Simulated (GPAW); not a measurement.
The system is CsPbBr3.

```
Pb Cs Br
1.0
     5.87000    0.00000    0.00000
     0.00000    5.87000    0.00000
     0.00000    0.00000    5.87000
Pb Cs Br
1 1 3
Direct
  0.50000 0.50000 0.50000
  0.00000 0.00000 0.00000
  0.50000 0.50000 0.00000
  0.50000 0.00000 0.50000
  0.00000 0.50000 0.50000
```

Measurements of this composition are mostly on another form, of space group No. 62.

```yaml
Program: GPAW 26.7.0
Task: relaxation of cell and atoms
Functional: PBEsol
Dispersion: D3(BJ)+ATM
Potentials_or_basis: PAW data sets generated in the run's folder for this functional
Cutoff: 600 eV
Basis: pw
k_mesh: 5 × 5 × 5
Occupations: fermi-dirac, width 0.05 eV
Spin: no spin polarisation
```

At the start: pressure -0.8 GPa; volume 40.45 Å³/atom.

Task: How do energy, volume and symmetry change on relaxing?

Result: Over 3 steps the energy falls by 4.2 meV/atom and the volume is 38.80 Å³/atom (-4.1 %); space group Pm-3m (No. 221, to 0.05 Å).

The path:
| step | energy change (eV) | largest force (eV/Å) | pressure (GPa) | volume (Å³) |
| --- | --- | --- | --- | --- |
| 1 | 0.0000 | 0.0000 | -0.85 | 202.26 |
| 2 | -0.0019 | 0.0000 | -0.81 | 201.89 |
| 3 | -0.0210 | 0.0000 | 0.05 | 193.99 |

Final structure:
```xyz
5
Lattice="5.7888 0.0000 0.0000 0.0000 5.7888 0.0000 0.0000 0.0000 5.7888" Properties=species:S:1:pos:R:3 pbc="T T T"
Pb    2.8944    2.8944    2.8944
Cs    0.0000    0.0000    0.0000
Br    2.8944    2.8944    0.0000
Br    2.8944    0.0000    2.8944
Br    0.0000    2.8944    2.8944
```

Caveat: the real-space grid changes only in steps as the cell moves.

Cost: the GPAW run behind this (5 atoms in its input) took 4.5 min of wall time on one thread of Intel Xeon at 2.5 GHz (Skylake/Cascade Lake). The host was shared with other jobs, which can slow a run.
